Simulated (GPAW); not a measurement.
Runs of GPAW 26.7.0 on GaSe. The structure is hexagonal, space group P6_3/mmc (No. 194). The conventional cell has a = 3.742 Å, b = 3.742 Å, c = 15.919 Å, α = 90.00°, β = 90.00°, γ = 120.00°. Around Se (site symmetry 3m) lie 3 Ga at 2.48 Å. Ga (site symmetry 3m) is surrounded by 1 Ga at 2.32 Å and 3 Se at 2.48 Å. 

```csv
task,level,potentials or basis,band path,band points,gap on the mesh (eV),pressure (GPa),V0 of scaled cells (Å³/atom),B0 (GPa),largest force (eV/Å)
equation of state,LDA,"the program's PAW data sets (release 1.2.1) made for this functional, pw",-,-,-,-,23.67,67,-
equation of state,PBEsol,"PAW data sets generated in the run's folder for this functional, pw",-,-,-,-,24.41,(a),-
band structure,LDA,"the program's PAW data sets (release 1.2.1) made for this functional, pw","GMKGALHA,LM,KH",80,(c),-1.3,-,-,1.26
band structure,PBEsol,"PAW data sets generated in the run's folder for this functional, pw","GMKGALHA,LM,KH",80,1.14,(b),-,-,1.26
```

Alike in all rows: no spin polarisation; cell as given; k mesh 7 × 7 × 2; cutoff (eV) 600; smearing fermi-dirac 0.05 eV.

**Question.** Fill in the values left out.

**Answer.** (a) 62; (b) 0.7; (c) 1.01.

Caveats: the cell was scaled at fixed shape and fractional positions, which overstates the stiffness of a crystal with free parameters, most of all of layers and chains (some runs); this functional lacks dispersion, which binds the layers, so the pressure and a relaxed spacing across them are unreliable (some runs); forces of over 1 eV/Å show positions far from the minimum, so gaps and moduli don't describe the material at rest (some runs).

A k mesh can miss the band edges, and the runs leave out spin-orbit coupling on Ga, Se.

Runs at the PBE level aren't shown here.

Wall time of the runs with 8 atoms in the input: PBEsol band structure, 7.1 min; LDA band structure, 7.9 min; LDA equation of state, 9.1 min; PBEsol equation of state, 9.3 min. They ran on one thread of Arm Neoverse V2. Each time covers all that its run computed. The hosts were shared, so the times are rough.
